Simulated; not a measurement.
## Energy, volume and coordination in CdIn2O4

The calculation used DFT PBE, scalar-relativistic, plane waves, PAW. All cells share a 420 eV cutoff and Γ-centred k meshes spaced at most about 0.3 Å⁻¹ (about 0.25 or finer for metals, 2π included). No spin polarisation.

These are static total energies at zero pressure. Rows are sorted by volume; energies count from the lowest form computed. Coordination counts O atoms around Cd and In (those within 1.25 times the shortest such distance or 1.15 times the sum of covalent radii, 1.27 where that leaves under three; a plus sign parts nearer from farther groups; a slash parts the counts of unlike sites).

```
row                form                                      source  atoms  coordination  V (Å³/atom)  gap on mesh (eV)  ΔE (meV/atom)
  1                Cmcm                                    invented     14  Cd 2+4, In 6         13.0              0.38             93
  2                Imma  invented, matches a Materials Project cell     14  Cd 6, In 4/6         14.3                 0              ?
  3  spinel type, Fd-3m                                         COD     14    Cd 4, In 6         14.4              0.92              0
  4                P2/m                                    invented      7  Cd 2+4, In 6         14.6              0.47            154
  5                R-3m                                    invented      7    Cd 6, In 5         15.0                 0            152
```

The cell of row 2:

```
Cd In O
1.0
    -3.23205    3.32469    4.66465
     3.23205   -3.32469    4.66465
     3.23205    3.32469   -4.66465
Cd In O
2 4 8
Direct
  0.50000 0.50000 0.50000
  0.50000 0.00000 0.00000
  0.11499 0.36499 0.75000
  0.50000 0.00000 0.50000
  0.88501 0.63501 0.25000
  0.00000 0.00000 0.00000
  0.72833 0.23357 0.49476
  0.23881 0.23357 0.00524
  0.24790 0.23028 0.48238
  0.24790 0.76552 0.01762
  0.76119 0.76643 0.99476
  0.27167 0.76643 0.50524
  0.75210 0.23448 0.98238
  0.75210 0.76972 0.51762
```

Problem. Estimate the missing energy, and say where the row ranks.

Solution. 75 meV/atom, which puts it above row 3 and below row 1. Counting O atoms around Cd and In, row 2 has Cd 6, In 4/6 and the lowest form (row 3) has Cd 4, In 6.

The lowest form is a structure that the Crystallography Open Database (COD) lists.

For metals, differences of a few meV/atom aren't resolved. Kohn–Sham gaps at this level usually fall short of measured ones. The zero gap of Imma, R-3m may come from the functional, which often closes small gaps. Cells relaxed within their symmetry can be saddle points. Some candidate types were left out of the draw beforehand, so a known form may be missing.
